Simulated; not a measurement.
The system is SiO2.

```
Si O
1.0
     3.97557    2.29530    2.61654
    -3.97557    2.29530    2.61654
     0.00000   -4.59060    2.61654
Si O
3 6
Direct
  0.28433 0.50000 0.71567
  0.50000 0.71567 0.28433
  0.71567 0.28433 0.50000
  0.33352 0.66648 0.00000
  0.66648 0.00000 0.33352
  0.00000 0.33352 0.66648
  0.69051 0.50000 0.30949
  0.50000 0.30949 0.69051
  0.30949 0.69051 0.50000
```

The cell comes from a database or a generator and needn't be the stable form of this composition.

Base run:

| Property | Result |
| --- | --- |
| Program | unnamed code |
| Functional | LDA |
| Potentials or basis | built-in PAW |
| Cutoff | 420 eV |
| Density cutoff | 1680 eV |
| k mesh | 5 × 5 × 5 |
| Occupations | fermi-dirac, width 0.05 eV |
| Spin | no spin polarisation |

Its results: band gap on the k mesh 5.54 eV, indirect (least direct gap 5.56 eV); pressure -1.5 GPa; largest force 0.145 eV/Å.

Question: After a change of settings the same cell gave: band gap on the k mesh 5.72 eV, indirect (least direct gap 5.74 eV); pressure 2.0 GPa; largest force 0.260 eV/Å. Which change was it?
A. k mesh from 5 × 5 × 5 to 6 × 6 × 6; occupations from fermi-dirac, width 0.05 eV to fixed; potential files from those of the base run to others of the same set
B. functional from LDA to PBEsol
C. functional from LDA to r2SCAN; cutoff from 420 eV to 500 eV; density cutoff from 1680 eV to 2000 eV

Answer: B.

PBEsol binds less tightly than LDA, so the same cell stands under more pressure.

Caveats: the PAW data sets come from PBE, with cores solved anew for the run's functional, which leaves a small shift of forces and pressure.

Not every run made on this cell is shown here.

Wall times with 9 atoms in the input: LDA band structure (2 runs), 5.7 to 19 s each on 2 to 4 threads; PBEsol band structure, 22 s on 4 threads; r2SCAN band structure, 27 s on 4 threads. They ran on various AMD EPYC, Arm Neoverse and Intel Xeon processors. Launch command of the longest: `dft run input.yaml --threads 4 --pin off --max-ram 11264MiB --backend cpu --events-out ev --progress --plain --runs-dir out`. The times give a sense of scale, and aren't a controlled comparison. The hosts were shared with other jobs. The program was a development build.
